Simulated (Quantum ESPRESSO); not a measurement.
TiNi:

```
Ni Ti
1.0
     2.98807    0.00000    0.00000
     0.00000    2.98807    0.00000
     0.00000    0.00000    2.98807
Ni Ti
1 1
Cartesian
  0.0000 0.0000 0.0000
  1.4940 1.4940 1.4940
```

The cell comes from a database or a generator and needn't be the stable form of this composition.

| Quantity | Value |
| --- | --- |
| Program | Quantum ESPRESSO 7.5 |
| Task | single point |
| Functional | PBEsol |
| Potentials or basis | GBRV 1.5 PBEsol |
| Cutoff | 612 eV |
| Density cutoff | 4898 eV |
| k mesh | 9 × 9 × 9 |
| Occupations | fermi-dirac, width 0.05 eV |
| Spin | collinear spin, ferromagnetic start |
| Starting moments | [1.0, 1.0] μB |

On this cell: pressure -3.2 GPa; largest force zero by symmetry; net moment 0.00 μB per cell; band gap on the k mesh none (metal or under the smearing width).

The same run follows on a disturbed copy (atoms moved at random, drawn with an rms of 0.05 Å):

```xyz
2
Lattice="2.9881 0.0000 0.0000 0.0000 2.9881 0.0000 0.0000 0.0000 2.9881" Properties=species:S:1:pos:R:3 pbc="T T T"
Ni   -0.0564    0.0038   -0.0399
Ti    1.4996    1.4795    1.5226
```

**Question.** What does the disturbed cell give?

**Answer.** The energy (extrapolated to zero smearing) moves by +9.1 meV/atom; pressure -2.7 GPa; largest force 0.381 eV/Å; net moment 0.00 μB per cell; band gap on the k mesh none (metal or under the smearing width).

Forces on the atoms (eV/Å):
```
Ni   0.251 -0.075  0.277
Ti  -0.251  0.075 -0.277
```

Stress tensor (GPa, compression positive):
```
-2.78 -0.03  0.11
-0.03 -2.64 -0.03
 0.11 -0.03 -2.82
```

Time and hardware: of two timed runs behind this (PBEsol single point; inputs of 2 atoms), the shorter needed 28 s of wall time and the longer 3.1 min, on 2 MPI ranks of Arm Neoverse V2. Launch command of the longer: `OMP_NUM_THREADS=1 mpirun -n 2 pw.x -nk 2 -in pw.in > pw.out`. The hosts were shared with other jobs, which can slow a run.
